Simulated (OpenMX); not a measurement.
A run of OpenMX 3.8.5 is set up as follows.

SiO2.dat

```
System.CurrrentDirectory             ./
System.Name                          SiO2
DATA.PATH                            ./DFT_DATA13
level.of.stdout                      1
level.of.fileout                     0
Species.Number                       2
<Definition.of.Atomic.Species
  Si  Si7.0-s2p2d1           Si_PBE13
  O   O6.0-s2p2d1            O_PBE13
Definition.of.Atomic.Species>

Atoms.Number                         9
Atoms.SpeciesAndCoordinates.Unit     FRAC
<Atoms.SpeciesAndCoordinates
    1  Si    0.2843290800    0.5000000000    0.7156709200   2.000  2.000
    2  Si    0.5000000000    0.7156709200    0.2843290800   2.000  2.000
    3  Si    0.7156709200    0.2843290800    0.5000000000   2.000  2.000
    4  O     0.3335183350    0.6664816650    0.0000000000   3.000  3.000
    5  O     0.6664816650    0.0000000000    0.3335183350   3.000  3.000
    6  O     0.0000000000    0.3335183350    0.6664816650   3.000  3.000
    7  O     0.6905117700    0.5000000000    0.3094882300   3.000  3.000
    8  O     0.5000000000    0.3094882300    0.6905117700   3.000  3.000
    9  O     0.3094882300    0.6905117700    0.5000000000   3.000  3.000
Atoms.SpeciesAndCoordinates>

Atoms.UnitVectors.Unit               Ang
<Atoms.UnitVectors
     3.8097270171    2.1995469189    2.5073908163
    -3.8097270171    2.1995469189    2.5073908163
     0.0000000000   -4.3990938377    2.5073908163
Atoms.UnitVectors>

scf.XcType                           GGA-PBE
scf.SpinPolarization                 off
scf.ElectronicTemperature            580.226
scf.energycutoff                     400.0
scf.maxIter                          100
scf.EigenvalueSolver                 band
scf.Kgrid                            5 5 5
scf.Mixing.Type                      rmm-diisk
scf.Init.Mixing.Weight               0.05
scf.Min.Mixing.Weight                0.001
scf.Max.Mixing.Weight                0.3
scf.Mixing.History                   25
scf.Mixing.StartPulay                8
scf.criterion                        1.0e-8
scf.stress.tensor                    on
MD.Type                              nomd
```

Potentials or basis: OpenMX 2013 PBE set, Si7.0-s2p2d1, O6.0-s2p2d1, grid cutoff 400 Ry.

The run is started by

```console
$ openmx SiO2.dat -nt 1 > SiO2.std
```

**Question.** What does it give for the pressure?

**Answer.** 35.1 GPa.

**Question.** Estimate the largest force.

**Answer.** 3.280 eV/Å.

**Question.** Predict the band gap on the k mesh.

**Answer.** 7.07 eV, indirect (least direct gap 7.12 eV).

**Question.** What does it give for the Mulliken charges?

**Answer.** Si +1.06; O -0.52, -0.54 e.

Forces on the atoms (eV/Å):
```
Si   0.123  0.188  0.001
Si   0.123 -0.188 -0.001
Si  -0.155  0.000  0.000
O   -2.611  0.000  0.000
O    1.241  2.253 -0.042
O    1.241 -2.253  0.042
O    1.652  2.834  0.000
O    1.652 -2.834  0.000
O   -3.266  0.000  0.000
```

Caveat: an odd mesh through Γ misses points on the zone boundary, where band edges often lie; the basis of atomic orbitals isn't converged, which shifts pressures, moduli and gaps; forces of over 1 eV/Å show positions far from the minimum, so gaps and moduli don't describe the material at rest.

Run time: a run of the PBE single point behind this (9 atoms in its input) needed 2.7 min (wall time) on one thread of Arm Neoverse V2. The host was shared with other jobs.
